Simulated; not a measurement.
# Si3N4: a run for the field gradients

```yaml
crystal:
  lattice:
    - [7.791, 0.0, 0.0]
    - [-3.8955, 6.7472039209, 0.0]
    - [0.0, 0.0, 5.6492]
  atoms:
    - { symbol: Si, position: [0.0824136232, 0.5120181079, 0.6820486582] }
    - { symbol: Si, position: [0.4879818921, 0.5703955153, 0.6820486582] }
    - { symbol: Si, position: [0.4296044847, 0.9175863768, 0.6820486582] }
    - { symbol: Si, position: [0.5120181079, 0.0824136232, 0.1820486582] }
    - { symbol: Si, position: [0.5703955153, 0.4879818921, 0.1820486582] }
    - { symbol: Si, position: [0.9175863768, 0.4296044847, 0.1820486582] }
    - { symbol: Si, position: [0.2535064094, 0.1674647415, 0.4743066668] }
    - { symbol: Si, position: [0.8325352585, 0.0860416679, 0.4743066668] }
    - { symbol: Si, position: [0.9139583321, 0.7464935906, 0.4743066668] }
    - { symbol: Si, position: [0.1674647415, 0.2535064094, 0.9743066668] }
    - { symbol: Si, position: [0.0860416679, 0.8325352585, 0.9743066668] }
    - { symbol: Si, position: [0.7464935906, 0.9139583321, 0.9743066668] }
    - { symbol: "N", position: [0.0, 0.0, 0.4750518874] }
    - { symbol: "N", position: [0.0, 0.0, -0.0249481126] }
    - { symbol: "N", position: [0.3333333333, 0.6666666667, 0.6252554857] }
    - { symbol: "N", position: [0.6666666667, 0.3333333333, 0.1252554857] }
    - { symbol: "N", position: [0.6556205877, 0.6100608373, 0.4548223454] }
    - { symbol: "N", position: [0.3899391627, 0.0455597504, 0.4548223454] }
    - { symbol: "N", position: [0.9544402496, 0.3443794123, 0.4548223454] }
    - { symbol: "N", position: [0.6100608373, 0.6556205877, 0.9548223454] }
    - { symbol: "N", position: [0.0455597504, 0.3899391627, 0.9548223454] }
    - { symbol: "N", position: [0.3443794123, 0.9544402496, 0.9548223454] }
    - { symbol: "N", position: [0.3151761013, 0.3187227484, 0.7207532052] }
    - { symbol: "N", position: [0.6812772516, -0.0035466471, 0.7207532052] }
    - { symbol: "N", position: [1.0035466471, 0.6848238987, 0.7207532052] }
    - { symbol: "N", position: [0.3187227484, 0.3151761013, 0.2207532052] }
    - { symbol: "N", position: [-0.0035466471, 0.6812772516, 0.2207532052] }
    - { symbol: "N", position: [0.6848238987, 1.0035466471, 0.2207532052] }
kpoints:
  mp_grid: { grid: [4, 4, 5] }
scf:
  occupations: { method: fermi_dirac, width: 0.02 }
  max_iter: 80
hamiltonian:
  xc: scan0x
  pseudopotentials: { kind: paw }
output:
  forces: true
  stress: true
  populations: true
  efg:
    quadrupole_moments_barn: { "N": 0.02044 }
    contact_densities: true
```

```sh
dft run input.yaml --threads 1 --pin off --max-ram 2560MiB --backend cpu --events-out ev --progress --plain --runs-dir out
```

(1) What happens when this input is run?

Results:

(1) The program refused the input. The input holds an unknown functional. The program says:

```
Error: YAML parse error: error: line 41 column 7: hamiltonian.xc: unknown variant `scan0x`, expected one of `lda`, `lda-pw`, `pw92`, `pbe`, `pbesol`, `rpbe`, `revpbe`, `blyp`, `pbe0`, `revpbe0`, `b3lyp`, `b3lyp5`, `hse06`, `wpbeh`, `hiss`, `lc_wpbe`, `cam_b3lyp`, `hf`, `r2scan`, `r2scanh`, `r2scan0`, `r2scan50`
  --> <input>:41:7
   |
39 |   max_iter: 80
40 | hamiltonian:
41 |   xc: scan0x
   |       ^ hamiltonian.xc: unknown variant `scan0x`, expected one of `lda`, `lda-pw`, `pw92`, `pbe`, `pbesol`, `rpbe`, `revpbe`, `blyp`, `pbe0`, `revpbe0`, `b3lyp`, `b3lyp5`, `hse06`, `wpbeh`, `hiss`, `lc_wpbe`, `cam_b3lyp`, `hf`, `r2scan`, `r2scanh`, `r2scan0`, `r2scan50`
42 |   pseudopotentials: { kind: paw }
43 | output:
   |
```

Against a sound input the change was `hamiltonian.xc`: pbe → scan0x; `scf.max_iter`: not typed → 80.

With the sound settings the run converges and gives V_zz (10²¹ V/m²) Si1 -1.55 (η 0.96), Si7 0.87 (η 0.72), N13 -5.60 (η 0.00), N15 -3.89 (η 0.00), N17 -4.68 (η 0.12), N23 -4.51 (η 0.12); a site carries the number of its first atom in the input. These hold for the positions as typed, which a relaxation reached. The database positions were far from equilibrium, so the relaxed structure may not be the compound's real one.
